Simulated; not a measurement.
**YbAl3: the effect of functional**

Crystal: YbAl3.

```xyz
4
Lattice="4.2921 0.0000 0.0000 0.0000 4.2921 0.0000 0.0000 0.0000 4.2921" Properties=species:S:1:pos:R:3 pbc="T T T"
Yb    0.0000    0.0000    0.0000
Al    2.1460    0.0000    2.1460
Al    2.1460    2.1460    0.0000
Al    0.0000    2.1460    2.1460
```

The cell comes from a database or a generator and needn't be the stable form of this composition.

Alike in all runs:

```yaml
Program: an electronic-structure code
Task: band structure
Potentials_or_basis: all-electron LAPW, scalar-relativistic
Basis_error_allowed: 0.002 eV/atom
k_mesh: 6 × 6 × 6
Occupations: fermi-dirac, width 0.05 eV
Spin: collinear spin, ferromagnetic start
Starting_moments: "[1.0, 0.0, 0.0, 0.0] μB"
```

| functional | cutoff | pressure (GPa) |
| --- | --- | --- |
| PBEsol | 193 eV (chosen from the basis error) | -5.0 |
| LDA | 194 eV (chosen from the basis error) | ? |
| r2SCAN | 193 eV (chosen from the basis error) | -4.2 |

Problem. What does the run with functional LDA give?

Solution. Pressure -7.0 GPa.

Caveats: an open f shell can end in a state above the lowest; the starting moments weren't kept.

Wall times with 4 atoms in the input: LDA band structure, 12 s; PBEsol band structure, 19 s; r2SCAN band structure, 22 s. They ran on 4 threads of Intel Xeon 6975P-C (Granite Rapids). Each time covers all that its run computed. The hosts were shared with other jobs. The program was a development build.
